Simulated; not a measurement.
# HfOs under changes of volume

One of the cells (16.990 Å³/atom); the others are scaled copies at fixed shape and fractional positions:

```xyz
2
Lattice="3.2390 0.0000 0.0000 0.0000 3.2390 0.0000 0.0000 0.0000 3.2390" Properties=species:S:1:pos:R:3 pbc="T T T"
Os    1.6195    1.6195    1.6195
Hf    0.0000    0.0000    0.0000
```

- Program: an electronic-structure code
- Functional: PBE
- Potentials or basis: all-electron LAPW, scalar-relativistic
- Cutoff: 294 eV (chosen from the basis error)
- Basis error allowed: 0.0005 eV/atom
- k mesh: 8 × 8 × 8
- Occupations: fermi-dirac, width 0.05 eV
- Spin: no spin polarisation

```csv
volume (Å³/atom),energy over the lowest point (meV/atom),pressure (GPa)
15.971,84.57,21.3
16.311,45.98,15.2
16.651,19.63,9.6
16.990,?,?
17.330,0.00,-0.1
17.670,4.63,-4.2
18.010,17.56,-7.9
```

Question: What does the run at 16.990 Å³/atom give?

Answer: Energy over the lowest point 4.64 meV/atom; pressure 4.5 GPa.

Worked out: A Birch-Murnaghan fit of order 3 (a polynomial in V^(-2/3)) to the other rows has its minimum at 17.33 Å³/atom with B0 = V·E''(V) = 223 GPa and B' = 3.9. It gives 4.76 meV/atom at 16.990 Å³/atom, against the run's 4.64, and -dE/dV = 4.6 GPa, against 4.5.

Energies are extrapolated to zero smearing.

The runs don't all hold the same shells in valence.

Timing: 7 timed runs behind this (PBE single point; inputs of 2 atoms) needed 14 to 15 s of wall time each (median 14 s), on one thread of Intel Xeon Platinum 8488C (Sapphire Rapids). Launch command: `dft run input.yaml --threads 1 --pin off --max-ram 3072MiB --backend cpu --events-out ev --progress --plain --runs-dir out`. The hosts were shared with other jobs. The program was a development build.
